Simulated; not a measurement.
The system is TePt.

```
Pt Te
1.0
     1.98157    1.14406    6.66103
    -1.98157    1.14406    6.66103
     0.00000   -2.28812    6.66103
Pt Te
2 2
Direct
  0.12967 0.12967 0.12967
  0.87033 0.87033 0.87033
  0.40200 0.40200 0.40200
  0.59800 0.59800 0.59800
```

Base run:

* Program: an electronic-structure code
* Functional: PBE
* Potentials or basis: built-in PAW
* Cutoff: 420 eV (not typed: the program's choice for these potentials)
* k mesh: 8 × 8 × 8
* Occupations: fermi-dirac, width 0.05 eV
* Spin: no spin polarisation

Its results: band gap on the k mesh none (metal or under the smearing width); pressure 5.0 GPa; largest force 0.381 eV/Å.

Problem. The run is repeated on the same cell with these changes: functional from PBE to PBEsol. What comes out?

Solution. Band gap on the k mesh none (metal or under the smearing width); pressure -0.3 GPa; largest force 0.191 eV/Å.

PBEsol binds more tightly than PBE, so the same cell stands under less pressure.

Caveats: spin-orbit coupling is left out, which moves the levels of the heavy elements; the PAW data sets come from PBE, with cores solved anew for the run's functional, which leaves a small shift of forces and pressure (some runs).

Wall time of the runs with 4 atoms in the input: PBE band structure, 8.4 s on 2 threads of Intel Xeon Platinum 8488C (Sapphire Rapids); PBEsol band structure, 11 s on 2 threads of Intel Xeon Platinum 8259CL (Skylake/Cascade Lake). This isn't a like-for-like benchmark. The hosts were shared with other jobs. The program was a development build.
